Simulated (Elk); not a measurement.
# PdRh: a sweep of one setting

```yaml
crystal:
  lattice:
    - [1.37921, 0.79629, 4.49525]
    - [-1.37921, 0.79629, 4.49525]
    - [0.00000, -1.59258, 4.49525]
  atoms:
    - { symbol: Pd, position: [0.00000, 0.00000, 0.00000] }
    - { symbol: Rh, position: [0.50000, 0.50000, 0.50000] }
```

Atoms are numbered in the order listed.

Conventional cell: a = 2.758 Å, b = 2.758 Å, c = 13.486 Å, α = 90.00°, β = 90.00°, γ = 120.00°. Pd (atom 1) has 6 Rh at 2.75 Å and 6 Pd at 2.76 Å as nearest neighbours. Rh (atom 2) is surrounded by 6 Pd at 2.75 Å and 6 Rh at 2.76 Å.

The cell is the one relaxed in the Materials Project (mp-1219925), not relaxed further here; entries there can be hypothetical.

Spin polarisation is left out, and whether a magnetic state lies lower isn't shown here.

Sphere radii of the base run: Pd 2.40, Rh 2.40 bohr.

The calculation used DFT, PBE, all-electron APW+lo, Dirac cores, scalar-relativistic bands in Elk 11.2.3 with local patches.

The runs use a Γ-centred 14×14×14 k mesh, Fermi–Dirac smearing of 0.0544 eV, R·Kmax = 8 on the mean sphere radius, lmax = 10, no spin polarisation; no run of a second program bears this one out, and levels, gaps and moments can depend on Elk's basis and start. One setting is then changed at a time.

```csv
relativity and nucleus,free energy less the base's (meV/atom),Vzz Pd1 (10²¹ V/m²),Pd1 1s below the Fermi level (eV),charge in the sphere of Pd1 (e),loops,basis size at Γ
as above (base),0.0,2.57,24152.44,44.584,20,165
speed of light scaled by 5,2677682,2.53,23460.17,44.632,20,165
speed of light scaled by 1000,2783335,2.53,23432.96,44.634,34,165
```

Cost: 3 timed runs behind this (inputs of 2 atoms) needed 2.3 to 4.2 min of wall time each, on one thread (processor not recorded).
